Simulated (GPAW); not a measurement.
# AlP (P6_3mc) in GPAW: convergence with smearing function

Aim: find how far smearing function must go before the results for AlP settle, at PBE. This setting moves, with any that are tied to it; all else stays.

Program: GPAW 26.7.0. These are calculated values, not measurements. Logs are shortened: lines on timing, memory, paths and dates and some standing lists are left out, and cuts for length are marked. The log counts tension as positive stress, the text compression.

### 1 The structure

It takes space group P6_3mc (No. 186, hexagonal). The conventional cell has a = 3.863 Å, b = 3.863 Å, c = 6.341 Å, α = 90.00°, β = 90.00°, γ = 120.00°. P (site symmetry 3m) is surrounded by 4 Al at 2.37 to 2.38 Å. Al (site symmetry 3m) has 4 P at 2.37 to 2.38 Å as nearest neighbours.

Measurements of this composition are mostly on another form, of space group No. 216.

### 2 With smearing function fermi-dirac

run.py

```python
from ase.dft.bandgap import bandgap
from ase.io import read, write
from ase.units import GPa
from gpaw import GPAW, PW

atoms = read('AlP.xyz')

calc = GPAW(mode=PW(600),
            xc='PBE',
            kpts={'size': (6, 6, 3), 'gamma': True},
            occupations={'name': 'fermi-dirac', 'width': 0.1},
            nbands=18,
            convergence={'density': 1e-05, 'energy': 1e-05},
            maxiter=100,
            txt='gpaw.txt')
atoms.calc = calc
energy = atoms.get_potential_energy()
forces = atoms.get_forces()
stress = atoms.get_stress()
calc.write('gs.gpw')
write('result.traj', atoms)
print(f'Energy: {energy:.6f} eV')
print('Forces (eV/A):')
print(forces.round(4))
print('Stress (GPa):', (stress / GPa).round(3))
print('Fermi level:', round(calc.get_fermi_level(), 4), 'eV')
print(f'Gap: {bandgap(calc)[0]:.4f} eV, direct: {bandgap(calc, direct=True)[0]:.4f} eV')
```

AlP.xyz

```xyz
4
Lattice="3.8634827889 0.0000000000 0.0000000000 -1.9317413945 3.3458742423 0.0000000000 0.0000000000 0.0000000000 6.3414431500" Properties=species:S:1:pos:R:3 pbc="T T T"
P      1.9317413946      1.1152914140      5.5483251967
P     -0.0000000002      2.2305828283      2.3776036217
Al     1.9317413946      1.1152914140      3.1711591346
Al    -0.0000000002      2.2305828283      0.0004375596
```

Potentials or basis: GPAW PAW data sets (gpaw-data 1.2.1), pw.

Run with:

```
> OMP_NUM_THREADS=1 python run.py
```

It took 12 s on 1 thread of Intel Xeon Platinum 8488C (Sapphire Rapids), shared host; peak memory 0.17 GiB.

Results (log left out):

```yaml
Free_energy: -20.6383 eV
Pressure: 1.9 GPa
Band_gap_on_the_k_mesh: 1.94 eV, indirect (least direct gap 2.41 eV)
```

### 3 With smearing function gaussian

run.py, as its differences from that of step 2:

```diff
@@ -10,3 +10,3 @@
             kpts={'size': (6, 6, 3), 'gamma': True},
-            occupations={'name': 'fermi-dirac', 'width': 0.1},
+            occupations={'name': 'methfessel-paxton', 'order': 0, 'width': 0.1},
             nbands=18,
```

AlP.xyz is that of step 2.

Potentials or basis: GPAW PAW data sets (gpaw-data 1.2.1), pw.

Run with:

```
> OMP_NUM_THREADS=1 python run.py
```

Run time: 12 s. Hardware: 1 thread of Intel Xeon Platinum 8488C (Sapphire Rapids), shared host; peak memory 0.17 GiB.

It converged, with:

```yaml
Free_energy: -20.6383 eV
Pressure: 1.9 GPa
Band_gap_on_the_k_mesh: 1.94 eV, indirect (least direct gap 2.41 eV)
```

### 4 With smearing function marzari-vanderbilt

run.py, as its differences from that of step 3:

```diff
@@ -10,3 +10,3 @@
             kpts={'size': (6, 6, 3), 'gamma': True},
-            occupations={'name': 'methfessel-paxton', 'order': 0, 'width': 0.1},
+            occupations={'name': 'marzari-vanderbilt', 'width': 0.1},
             nbands=18,
```

AlP.xyz is that of step 3.

Run with:

```
> OMP_NUM_THREADS=1 python run.py
```

Run time: 12 s. Hardware: 1 thread of Intel Xeon Platinum 8488C (Sapphire Rapids), shared host; peak memory 0.18 GiB.

Results (log left out):

```
Free energy            : -20.6383 eV
Pressure               : 1.9 GPa
Band gap on the k mesh : 1.94 eV, indirect (least direct gap 2.41 eV)
```

### 5 With smearing function methfessel-paxton

run.py, as its differences from that of step 4:

```diff
@@ -10,3 +10,3 @@
             kpts={'size': (6, 6, 3), 'gamma': True},
-            occupations={'name': 'marzari-vanderbilt', 'width': 0.1},
+            occupations={'name': 'methfessel-paxton', 'width': 0.1, 'order': 1},
             nbands=18,
```

AlP.xyz is that of step 4.

Run with:

```
> OMP_NUM_THREADS=1 python run.py
```

Run time: 12 s. Hardware: 1 thread of Intel Xeon Platinum 8488C (Sapphire Rapids), shared host; peak memory 0.18 GiB.

The run converged. Its results:

| Property | Result |
| --- | --- |
| Free energy | -20.6383 eV |
| Pressure | 1.9 GPa |
| Band gap on the k mesh | 1.94 eV, indirect (least direct gap 2.41 eV) |

### 6 With smearing function tetrahedron-method

run.py, as its differences from that of step 5:

```diff
@@ -10,3 +10,3 @@
             kpts={'size': (6, 6, 3), 'gamma': True},
-            occupations={'name': 'methfessel-paxton', 'width': 0.1, 'order': 1},
+            occupations={'name': 'tetrahedron-method'},
             nbands=18,
```

AlP.xyz is that of step 5.

Potentials or basis: GPAW PAW data sets (gpaw-data 1.2.1), pw.

Run with:

```
> OMP_NUM_THREADS=1 python run.py
```

Run time: 12 s. Hardware: 1 thread of Intel Xeon Platinum 8488C (Sapphire Rapids), shared host; peak memory 0.17 GiB.

It converged, with:

```
Free energy            : -20.6383 eV
Pressure               : 1.9 GPa
Band gap on the k mesh : 1.94 eV, indirect (least direct gap 2.41 eV)
```

### 7 With smearing function improved-tetrahedron-method

run.py, as its differences from that of step 6:

```diff
@@ -10,3 +10,3 @@
             kpts={'size': (6, 6, 3), 'gamma': True},
-            occupations={'name': 'tetrahedron-method'},
+            occupations={'name': 'improved-tetrahedron-method'},
             nbands=18,
```

AlP.xyz is that of step 6.

Run with:

```
> OMP_NUM_THREADS=1 python run.py
```

Wall time 12 s (1 thread of Intel Xeon Platinum 8488C (Sapphire Rapids), shared host); peak memory 0.17 GiB.

The run converged. Its results:

| Quantity | Value |
| --- | --- |
| Free energy | -20.6383 eV |
| Pressure | 1.9 GPa |
| Band gap on the k mesh | 1.94 eV, indirect (least direct gap 2.41 eV) |

### 8 With smearing function fixed

run.py, as its differences from that of step 7:

```diff
@@ -10,3 +10,3 @@
             kpts={'size': (6, 6, 3), 'gamma': True},
-            occupations={'name': 'improved-tetrahedron-method'},
+            occupations={'width': 0.0},
             nbands=18,
```

AlP.xyz is that of step 7.

Potentials or basis: GPAW PAW data sets (gpaw-data 1.2.1), pw.

Run with:

```
> OMP_NUM_THREADS=1 python run.py
```

gpaw.txt:

```text
__  _  _
 | _ |_)|_||  |
 |__||  | ||/\| - 26.7.0

Input parameters:
  mode=PW(ecut=600.0),
  convergence={'density': 1e-05, 'energy': 1e-05},
  kpts=MonkhorstPack(size=(6, 6, 3), gamma=True),
  maxiter=100,
  nbands=18,
  occupations=Occupations(width=0.0),
  xc=XC(name='PBE')

Diagonalizing LCAO Hamiltonian
Converting LCAO to pw mode

            P

            Al
        P

        Al

Atoms  # Å, Bohr magnetons
|   | symbol |         x |        y |        z |    initial magnetic moments |
|---|--------|-----------|----------|----------|-----------------------------|
| 0 |      P |  1.931741 | 1.115291 | 5.548325 | ( 0.0000,  0.0000,  0.0000) |
| 1 |      P | -0.000000 | 2.230583 | 2.377604 | ( 0.0000,  0.0000,  0.0000) |
| 2 |     Al |  1.931741 | 1.115291 | 3.171159 | ( 0.0000,  0.0000,  0.0000) |
| 3 |     Al | -0.000000 | 2.230583 | 0.000438 | ( 0.0000,  0.0000,  0.0000) |

Unit cell  # Å
| periodic |         x |        y |        z |  lengths |     angles |
|----------|-----------|----------|----------|----------|------------|
|      yes |  3.863483 | 0.000000 | 0.000000 | 3.863483 |  90.000000 |
|      yes | -1.931741 | 3.345874 | 0.000000 | 3.863483 |  90.000000 |
|      yes |  0.000000 | 0.000000 | 6.341443 | 6.341443 | 120.000000 |

Number of symmetries: 6
Symmetry operations  # r_c * U_cc + t_c -> r_c
|   | kind |            matrix            |
|---|------|------------------------------|
| 0 |  σ   |  1, 1, 0,  0,-1, 0,  0, 0, 1 |
| 1 |  E   |  1, 0, 0,  0, 1, 0,  0, 0, 1 |
| 2 |  C3  |  0, 1, 0, -1,-1, 0,  0, 0, 1 |
| 3 |  σ   |  0,-1, 0, -1, 0, 0,  0, 0, 1 |
| 4 |  σ   | -1, 0, 0,  1, 1, 0,  0, 0, 1 |
| 5 |  C3  | -1,-1, 0,  1, 0, 0,  0, 0, 1 |

BZ-sampling:
  Number of BZ points: 108
  Number of IBZ points: 17

  Monkhorst-Pack size: [6, 6, 3]
  Monkhorst-Pack shift: [0.08333333333333333, 0.08333333333333333, 0.0]

K-points  # in reciprocal-cell coordinates
|     |                                coordinates |     weight |
|-----|--------------------------------------------|------------|
|   0 | (  0.00000000,   0.00000000,   0.00000000) | 0.00925926 |
|   1 | (  0.00000000,   0.00000000,   0.33333333) | 0.01851852 |
|   2 | (  0.16666667,   0.00000000,  -0.33333333) | 0.05555556 |
|   3 | (  0.16666667,   0.00000000,   0.00000000) | 0.05555556 |
|   4 | (  0.16666667,   0.00000000,   0.33333333) | 0.05555556 |
|   5 | (  0.33333333,  -0.16666667,   0.00000000) | 0.05555556 |
|   6 | (  0.33333333,  -0.16666667,   0.33333333) | 0.11111111 |
|   7 | (  0.33333333,   0.00000000,  -0.33333333) | 0.05555556 |
|   8 | (  0.33333333,   0.00000000,   0.00000000) | 0.05555556 |
|   9 | (  0.33333333,   0.00000000,   0.33333333) | 0.05555556 |
| ... |                                            |            |
|  16 | (  0.50000000,   0.50000000,   0.33333333) | 0.05555556 |

Plane wave coefficients: 2772
Cutoff: 600.0 eV

Spin-components: 1 (collinear spins)
Bands:           18
Projectors:      20
Spin-degeneracy: 2
Datatype:        complex128

Parallelization:
  kpt:    1
  domain: 1
  band:   1

Density:
  Valence electrons: 16.0
  Components: 1
  Grid points: [24 24 36]
  Charge: 0.0  # |e|

Potential:
  Grid points: [24 24 36]

species:
  P:
    name:    Phosphorus
    Z:       15.0
    valence: 5
    core:    10
    charge:  0.0  # [|e|]
    compensation charges:
      type: gauss
      rc: 0.30  # [Å]
      lmax: 2
    cutoffs:
      filter: 1.69  # [Å]
      core: 1.81  # [Å]
    projectors
    | kind |    occ | energy [eV] | rcut [Å] |
    |------|--------|-------------|----------|
    |   3s |  2.000 |     -13.968 |    0.953 |
    |   3p |  3.000 |      -5.506 |    0.953 |
    |    s |        |      13.244 |    0.953 |
    |    p |        |      21.705 |    0.953 |
    |    d |        |       0.000 |    0.953 |

    Using partial waves for P as LCAO basis

  Al:
    name:    Aluminium
    Z:       13.0
    valence: 3
    core:    10
    charge:  0.0  # [|e|]
    compensation charges:
      type: gauss
      rc: 0.34  # [Å]
      lmax: 2
    cutoffs:
      filter: 1.91  # [Å]
      core: 2.36  # [Å]
    projectors
    | kind |    occ | energy [eV] | rcut [Å] |
    |------|--------|-------------|----------|
    |   3s |  2.000 |      -7.753 |    1.085 |
    |   3p |  1.000 |      -2.712 |    1.085 |
    |    s |        |      19.459 |    1.085 |
    |    p |        |      24.499 |    1.085 |
    |    d |        |       0.000 |    1.085 |

    Using partial waves for Al as LCAO basis

Reference energy: -31812.673847  # eV

eigensolver:
  PPCG
  Converge bands: occupied
  niter=2

density mixing:
  MSR1-Mixer
  Pratt-step length: 0.05
  Maximum mixing coefficient: 0.75
  Old densities: 10
  SVD Regularization: 0.005
  Good broyden scale: 1.0
  Trust region scale: 1.0
  Backstep threshold: 4.0
  History deletion threshold: 6.0
  Fourier metric: weight=20.0, sigma=0.015

occupation numbers:
  # Zero width

poisson solver:
  ecut: 4800.0  # eV

xc functional:
  name: PBE with 2 nearest neighbor stencil

convergence criteria:
- Maximum integral of absolute [dens]ity change: 1e-05 electrons / valence electron
- Maximum [total energy] change in last 3 cyles: 1e-05 eV / valence electron
- Maximum integral of absolute [eigenst]ate change: 4e-08 eV^2 / valence electron
maximum number of iterations: 100

SCF iterations
|iter     | |      energy | eigst |  dens |
|---------|-|-------------|-------|-------|
|iter:   1| |  -21.120516 | -0.23 |       |
|iter:   2| |  -21.029451 | -2.24 | -0.78 |
|iter:   3| |  -20.633981 | -1.68 | -0.81 |
|iter:   4| |  -20.637440 | -3.11 | -1.48 |
|iter:   5| |  -20.638222 | -4.28 | -2.04 |
|iter:   6| |  -20.638328 | -5.59 | -2.73 |
|iter:   7| |  -20.638327c| -6.49 | -3.46 |
|iter:   8| |  -20.638327c| -7.43c| -3.78 |
|iter:   9| |  -20.638327c| -7.46c| -4.38 |
|iter:  10| |  -20.638327c| -8.61c| -5.25c|

Converged in 10 steps
Energy contributions relative to reference atoms: (reference = -31812.673847)

Energy contributions:
  Kinetic:          28.290599
  Coulomb:         -24.842538
  Zero:             -0.041362
  External:          0.000000
  Xc:              -24.045027
  Entropy:           0.000000
  Spinorbit:         0.000000
  ----------------------------
  Free energy:     -20.638327
  Extrapolated:    -20.638327

dipole moment: (-0.000001, 0.000001, -7.502175)  # |e|*Ang

Fermi level: 5.265
Eigenvalues  # (at kpt = [0.000, 0.000, 0.000])
| band index |      eig [eV] | occ [0-2] |
|------------|---------------|-----------|
|          0 |        -7.285 |     2.000 |
|          1 |        -5.618 |     2.000 |
|          2 |        -1.319 |     2.000 |
|          3 |         3.366 |     2.000 |
|          4 |         3.366 |     2.000 |
|          5 |         4.182 |     2.000 |
[... 8 lines left out ...]
|         14 |        10.078 |     0.000 |
|         15 |        11.462 |     0.000 |
|        ... |               |           |
|         17 |        13.787 |     0.000 |

Gap: 1.939 eV
Transition (v -> c):
  (s=0, k=0, n=7, [0.00, 0.00, 0.00]) -> (s=0, k=15, n=8, [0.50, 0.50, 0.00])
Direct/indirect transitions are different
Direct gap: 2.406 eV
Transition at: (s=0, k=0, n=7, [0.00, 0.00, 0.00])

Forces  # eV/Ang
|        x |       y |        z |
|----------|---------|----------|
| -0.00000 | 0.00000 | -0.00184 |  # P    0
|  0.00000 | 0.00000 | -0.00185 |  # P    1
| -0.00000 | 0.00000 |  0.00184 |  # Al   2
|  0.00000 | 0.00000 |  0.00182 |  # Al   3

Stress tensor  # eV/Ang^3
|         x |         y |         z |
|-----------|-----------|-----------|
| -0.011613 | -0.000000 | -0.000000 |
| -0.000000 | -0.011613 |  0.000000 |
| -0.000000 |  0.000000 | -0.011601 |

# Writing to gs.gpw (mode='')
```

Wall time 12 s (1 thread of Intel Xeon Platinum 8488C (Sapphire Rapids), shared host); peak memory 0.17 GiB.

Results:

```
Free energy            : -20.6383 eV
Pressure               : 1.9 GPa
Band gap on the k mesh : 1.94 eV, indirect (least direct gap 2.41 eV)
```

### 9 The series at a glance

| smearing function | energy less the tightest run, at zero smearing (meV/atom) | SCF cycles | CPU time (s) | peak memory (GiB) |
| --- | --- | --- | --- | --- |
| fermi-dirac | 0.00 | 10 | 12 | 0.17 |
| gaussian | 0.00 | 10 | 12 | 0.17 |
| marzari-vanderbilt | 0.00 | 10 | 12 | 0.18 |
| methfessel-paxton | 0.00 | 10 | 12 | 0.18 |
| tetrahedron-method | 0.00 | 10 | 12 | 0.17 |
| improved-tetrahedron-method | 0.00 | 10 | 12 | 0.17 |
| fixed | 0.00 | 10 | 12 | 0.17 |

Against the tightest run, the energy stays within 1 meV/atom from fermi-dirac on. The tightest run that finished is the yardstick and may itself not be fully converged.

Caveats: an odd mesh through Γ misses points on the zone boundary, where band edges often lie.
